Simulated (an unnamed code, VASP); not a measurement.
Two plane-wave programs on TlCl

The input INCAR:

```
SYSTEM = TlCl
PREC = Accurate
ENCUT = 520
EDIFF = 1E-6
ISMEAR = 0
SIGMA = 0.02
LREAL = .FALSE.
LASPH = .TRUE.
NELM = 100
ALGO = Fast
ISIF = 2
LWAVE = .FALSE.
LCHARG = .FALSE.
GGA = PE
NBANDS = 17
```

The input KPOINTS:

```
regular mesh
0
G
  8 8 8
  0 0 0
```

The input POSCAR:

```
TlCl
1.0
    0.0000000000      3.1853591353      3.1853591353
    3.1853591353      0.0000000000      3.1853591353
    3.1853591353      3.1853591353      0.0000000000
Tl Cl
1 1
Direct
    0.0000000000      0.0000000000      0.0000000000
    0.5000000000      0.5000000000      0.5000000000
```

Input for the unnamed code:

```yaml
crystal:
  lattice:
    - [0.0, 3.1853591353, 3.1853591353]
    - [3.1853591353, 0.0, 3.1853591353]
    - [3.1853591353, 3.1853591353, 0.0]
  atoms:
    - { symbol: Tl, position: [0.0, 0.0, 0.0] }
    - { symbol: Cl, position: [0.5, 0.5, 0.5] }
basis:
  ecutwfc: 420
kpoints:
  mp_grid: { grid: [8, 8, 8] }
hamiltonian:
  xc: pbe
scf:
  occupations: { method: gaussian, width: 0.02 }
output:
  forces: true
  stress: true
  eigenvalues: true
```

Alike in both runs: task single point; functional PBE; k mesh 8 × 8 × 8; occupations gaussian, width 0.02 eV; no spin polarisation.

```csv
,VASP,unnamed code
version,VASP 6.6.1,unnamed code
potentials or method,"VASP PAW PBE potentials, release 64 (Tl_d, Cl)","scalar-relativistic, plane waves, PAW"
plane-wave cutoff (eV),520,420
valence electrons in the cell,20,20
```

The unnamed code gave:

| Item | Value |
| --- | --- |
| gap on the k mesh at the Fermi level (eV) | 2.30 |
| least direct gap on the mesh (eV) | 2.30 |
| pressure (GPa) | 1.6 |

Q: What did VASP give for the same quantities?

A: gap on the k mesh at the Fermi level (eV): 2.31; least direct gap on the mesh (eV): 2.31; pressure (GPa): 1.6.

With one functional, cell and mesh, what is left measures potentials, basis and numerics.

Caveats: spin-orbit coupling is left out, which as a rule narrows the gap of such compounds by several tenths of an eV. A k mesh can miss the band edges.

How long it took:

- unnamed code: 6.7 s of wall time on 1 thread (processor not recorded), started by `dft run input.yaml --threads 1 --pin off --max-ram 1331MiB --backend cpu --events-out ev --progress --plain --runs-dir out`.

Each run was timed once on a host shared with other jobs, which can slow it. A time includes anything else that the run computed. The unnamed code was a development build.
